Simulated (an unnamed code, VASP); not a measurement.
## Two plane-wave programs on Cr

File INCAR:

```
PREC = Accurate ; ENCUT = 520
EDIFF = 1E-7 ; ISMEAR = 0
SIGMA = 0.15 ; LREAL = F
LASPH = T ; NELM = 80
ALGO = Fast ; ISIF = 2
LWAVE = F ; LCHARG = F
GGA = PS ; NBANDS = 12
```

File KPOINTS:

```
Automatic mesh
0
Gamma
  26 26 26
```

File POSCAR:

```
Cr
1.0
   -1.4617051946      1.4617051946      1.4032369868
    1.4617051946     -1.4617051946      1.4032369868
    1.4617051946      1.4617051946     -1.4032369868
Cr
1
Direct
    0.0000000000      0.0000000000      0.0000000000
```

Input for the unnamed code:

```yaml
crystal:
  lattice:
    - [-1.4617051946, 1.4617051946, 1.4032369868]
    - [1.4617051946, -1.4617051946, 1.4032369868]
    - [1.4617051946, 1.4617051946, -1.4032369868]
  atoms:
    - { symbol: Cr, position: [0.0, 0.0, 0.0] }
basis:
  ecutwfc: 420
kpoints:
  mp_grid: { grid: [26, 26, 26] }
hamiltonian:
  xc: pbesol
scf:
  occupations: { method: gaussian, width: 0.15 }
output:
  forces: true
  stress: true
  eigenvalues: true
```

Alike in both runs: task single point; functional PBEsol; k mesh 26 × 26 × 26; occupations gaussian, width 0.15 eV; no spin polarisation.

```csv
,VASP,unnamed code
version,VASP 6.6.1,unnamed code
potentials or method,"VASP PAW PBE potentials, release 64 (Cr_pv)","scalar-relativistic, plane waves, PAW"
plane-wave cutoff (eV),520,420
valence electrons in the cell,12,14
```

|  | VASP | unnamed code | unnamed code less VASP |
| --- | --- | --- | --- |
| gap on the k mesh at the Fermi level (eV) | none | none | - |
| pressure (GPa) | -17.9 | -17.4 | +0.53 |
| largest component of the traceless stress (GPa) | 8.67 | 8.74 | +0.069 |

A gap of «none» marks a metal or a gap that the smearing closes. The two sets of potentials don't hold the same shells in valence.

Caveats: so large a pressure means that the cell lies far from this level's equilibrium, or that cutoff or potentials fall short (VASP); the potentials were made for another functional, which shifts forces and pressure (VASP); the run has no spin polarisation. Spin polarisation is off, so any magnetic state and its effect on volume and gap are missing.

Cost of the runs:

- unnamed code: 11 s of wall time on 1 thread of an Arm Neoverse V1, started by `dft run input.yaml --threads 1 --pin off --max-ram 2560MiB --backend cpu --events-out ev --progress --plain --runs-dir out`.

Each run was timed once on a host shared with other jobs, which can slow it. A time includes anything else that the run computed. The unnamed code was a development build.
